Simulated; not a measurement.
Crystal: Cr.

```xyz
2
Lattice="2.7140 0.0000 0.0000 -1.3570 2.3504 0.0000 0.0000 0.0000 4.4100" Properties=species:S:1:pos:R:3 pbc="T T T"
Cr    1.3570    0.7835    3.3075
Cr    0.0000    1.5669    1.1025
```

This isn't the form of Cr at room conditions, which is bcc.

Base run:

| Property | Result |
| --- | --- |
| Program | unnamed code |
| Functional | PBE |
| Potentials or basis | all-electron LAPW, scalar-relativistic |
| Cutoff | 255 eV (chosen from the basis error) |
| Basis error allowed | 0.001 eV/atom |
| k mesh | 11 × 11 × 6 |
| Occupations | fermi-dirac, width 0.05 eV |
| Spin | collinear spin, ferromagnetic start |
| Starting moments | [3.0, 3.0] μB |

Its results: pressure -25.5 GPa; net moment 1.73 μB per cell; site moments Cr +0.83 μB.

The run is repeated on the same cell with these changes: functional from PBE to LDA. What comes out?

Pressure -38.3 GPa; net moment 1.10 μB per cell; site moments Cr +0.53 μB.

LDA binds more tightly than PBE, so the same cell stands under less pressure.

Caveats: the pressure on the cell as given is tens of GPa (some runs).

Wall-clock times with 2 atoms in the input: LDA band structure, 14 s; PBE band structure, 33 s. They ran on 2 threads of AMD EPYC 7R43 (Zen 3). The times give a sense of scale, and aren't a controlled comparison. The hosts were shared with other jobs. The program was a development build.
